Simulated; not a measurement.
Runs of the program on TiAu. The structure is tetragonal, space group P4/nmm (No. 129). The conventional cell has a = 3.322 Å, b = 3.322 Å, c = 6.103 Å, α = 90.00°, β = 90.00°, γ = 90.00°. Au (site symmetry 4mm) has 6 Ti at 2.72 to 3.08 Å and 4 Au at 2.90 Å as nearest neighbours. Ti (site symmetry 4mm) is surrounded by 6 Au at 2.72 to 3.08 Å and 4 Ti at 2.87 Å. Measurements of this composition are mostly on another form, of space group No. 51.

```csv
task,level,cutoff (eV),basis error allowed,pressure (GPa),largest force (eV/Å)
band structure,PBEsol,244,0.002 eV/atom,-3.7,0.02
single point,PBEsol,263,0.001 eV/atom,-3.7,0.02
band structure,r2SCAN,244,0.002 eV/atom,(a),0.03
band structure,LDA,243,0.002 eV/atom,-8.1,0.07
```

Alike in all rows: potentials or basis all-electron LAPW, scalar-relativistic; no spin polarisation; cell as given; k mesh 8 × 8 × 5; smearing fermi-dirac 0.05 eV.

Fill in the values left out.

(a) -0.1.

Not every run made on this cell is shown here.

Time and hardware: 4 timed runs behind this (inputs of 4 atoms) took 26 to 37 s of wall time each, on 2 threads of AMD EPYC 7R43 (Zen 3). Of these: PBEsol single point, 26 s; r2SCAN band structure, 37 s. This isn't a like-for-like benchmark. The hosts were shared with other jobs. The program was a development build.
